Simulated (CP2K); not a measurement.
Runs of CP2K 2026.2 on ZrC. Symmetry: Fm-3m, No. 225, cubic system. Conventional cell: a = 4.730 Å, b = 4.730 Å, c = 4.730 Å, α = 90.00°, β = 90.00°, γ = 90.00°. Zr (site symmetry m-3m) has 6 C at 2.36 to 2.37 Å as nearest neighbours. C (site symmetry m-3m) has 6 Zr at 2.36 to 2.37 Å as nearest neighbours. 

```csv
task,level,potentials or basis,cell,k mesh,smearing,EPS_DEFAULT,k points reduced by the point group,NGRIDS,points a segment of the path (NPOINTS),bands added on the path,gap on the mesh (eV),pressure (GPa)
band structure,revPBE+D3(BJ),"POTENTIAL_UZH Zr GTH-PBE-q12, C GTH-PBE-q4; TZVP-MOLOPT-PBE-GTH basis",cell strained at random at fixed volume,10 × 10 × 10,gaussian 0.05 eV,1.0E-10,yes,4,6,2,none,-8.6
relaxation of cell and atoms,PBE,"POTENTIAL_UZH Zr GTH-PBE-q12, C GTH-PBE-q4; TZVP-MOLOPT-PBE-GTH basis",relaxed,7 × 7 × 7,fermi-dirac 0.05 eV,1.0E-9,-,4,-,-,none,0.0
band structure,PBE,"POTENTIAL_UZH Zr GTH-PBE-q12, C GTH-PBE-q4; TZVP-MOLOPT-PBE-GTH basis",as given,10 × 10 × 10,fermi-dirac 0.05 eV,1.0E-9,yes,4,6,6,none,-1.0
single point,PBE,"POTENTIAL_UZH Zr GTH-PBE-q12, C GTH-PBE-q4; TZVP-MOLOPT-PBE-GTH basis",as given,10 × 10 × 10,fermi-dirac 0.05 eV,1.0E-10,yes,5,-,-,none,-1.0
band structure,LDA,"GTH_POTENTIALS Zr GTH-PADE-q12, C GTH-PADE-q4; TZVP-MOLOPT-PBE-GTH basis",as given,10 × 10 × 10,fermi-dirac 0.1 eV,1.0E-9,yes,4,10,4,none,-12.9
band structure,r2SCAN,"POTENTIAL_UZH Zr GTH-SCAN-q12, C GTH-SCAN-q4; TZVP-MOLOPT-SCAN-GTH basis",as given,10 × 10 × 10,fermi-dirac 0.01 eV,1.0E-9,yes,5,6,4,none,-0.8
band structure,LDA,"GTH_POTENTIALS Zr GTH-PADE-q12, C GTH-PADE-q4; TZVP-MOLOPT-PBE-GTH basis",as given,10 × 10 × 10,fermi-dirac 0.1 eV,1.0E-10,yes,5,10,2,none,-12.9
single point,PBE,"POTENTIAL_UZH Zr GTH-PBE-q12, C GTH-PBE-q4; TZVP-MOLOPT-PBE-GTH basis",as given,10 × 10 × 10,gaussian 0.02 eV,1.0E-10,yes,4,-,-,none,-1.0
single point,PBE,"GTH_POTENTIALS Zr GTH-PBE-q12, C GTH-PBE-q4; DZVP-MOLOPT-SR-GTH basis",as given,7 × 7 × 7,fermi-dirac 0.05 eV,1.0E-9,-,4,-,-,none,(a)
band structure,TB-mBJ,"POTENTIAL_UZH Zr GTH-PBE-q12, C GTH-PBE-q4; TZVP-MOLOPT-PBE-GTH basis",as given,10 × 10 × 10,fermi-dirac 0.05 eV,1.0E-9,yes,4,8,4,none,-
band structure,PBEsol,"POTENTIAL_UZH Zr GTH-PBE-q12, C GTH-PBE-q4; TZVP-MOLOPT-PBE-GTH basis",as given,10 × 10 × 10,fermi-dirac 0.01 eV,1.0E-10,yes,4,6,2,none,-5.8
band structure,PBEsol,"POTENTIAL_UZH Zr GTH-PBE-q12, C GTH-PBE-q4; TZVP-MOLOPT-PBE-GTH basis",as given,10 × 10 × 10,fermi-dirac 0.0259 eV,1.0E-9,yes,4,6,6,none,-5.8
```

Alike in all rows: no spin polarisation.

Task: Estimate the missing entries.

Result: (a) -4.2.

Caveats: the basis of atomic orbitals isn't converged, which shifts pressures, moduli and gaps; the potentials were made for another functional, which shifts forces and pressure (some runs); pairwise dispersion overbinds metals, which lowers pressure and volume (some runs); the run breaks the cell's symmetry a little (some runs); this is a model potential without an energy functional, so only levels have meaning (some runs).

A k mesh can miss the band edges, and the runs leave out spin-orbit coupling on Zr.

A gap of «none» marks a metal or a gap under the smearing width.

Not every run made on this cell is shown here.

Time and hardware: 12 timed runs behind this (inputs of 2 atoms) took 49 s to 15 min of wall time each (median 2.4 min), on 1 to 2 threads of various Arm Neoverse and Intel Xeon processors. Among them: PBE band structure, 68 s on 2 threads; PBE single point (3 runs), 49 s to 2 min each on one thread; PBEsol band structure (2 runs), 2 to 2.7 min each on one thread; revPBE+D3(BJ) band structure, 4 min on one thread; r2SCAN band structure, 7.7 min on one thread; TB-mBJ band structure, 15 min on 2 threads. Launch command of the longest: `OMP_NUM_THREADS=2 cp2k.psmp -i zrc_bands.inp -o zrc_bands.out`. The times give a sense of scale, and aren't a controlled comparison. The hosts were shared, so the times are rough.
